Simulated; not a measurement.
Input and command of a plane-wave DFT calculation:

```yaml
crystal:
  lattice:
    - [3.0206852759, -3.078180387, -0.0260412173]
    - [3.0106116926, 3.0681658419, -0.0159738759]
    - [-0.0420169173, 0.0100087743, 6.194868249]
  atoms:
    - { symbol: In, position: [0.2986667314, 0.7175475953, 0.2302731982] }
    - { symbol: In, position: [0.7393991923, 0.2648605966, 0.7459795259] }
    - { symbol: Sb, position: [0.7930640593, 0.2425746367, 0.2537466793] }
    - { symbol: Sb, position: [0.1775650901, 0.7755734131, 0.7394068416] }
basis:
  ecutwfc: 420
kpoints:
  mp_grid: { grid: [4, 4, 4] }
hamiltonian:
  xc: pbe
scf:
  occupations: { method: gaussian, width: 0.1 }
output:
  forces: true
  stress: true
  eigenvalues: true
```

```bash
dft run input.yaml --threads 1 --pin off --max-ram 2560MiB --backend cpu --events-out ev --progress --plain --runs-dir out
```

Processor: Arm Neoverse V2, 1 thread, on a host shared with other jobs.

Problem. Estimate time, memory and problem size.

Solution. About 11 s on 1 thread of Arm Neoverse V2, on a shared host, peak memory 0.37 GiB. It solves 34 bands at 36 k points (the mesh reduced by the symmetry that the task leaves, which can be less than the crystal's) with about 2237 plane waves, in 7 SCF iterations.
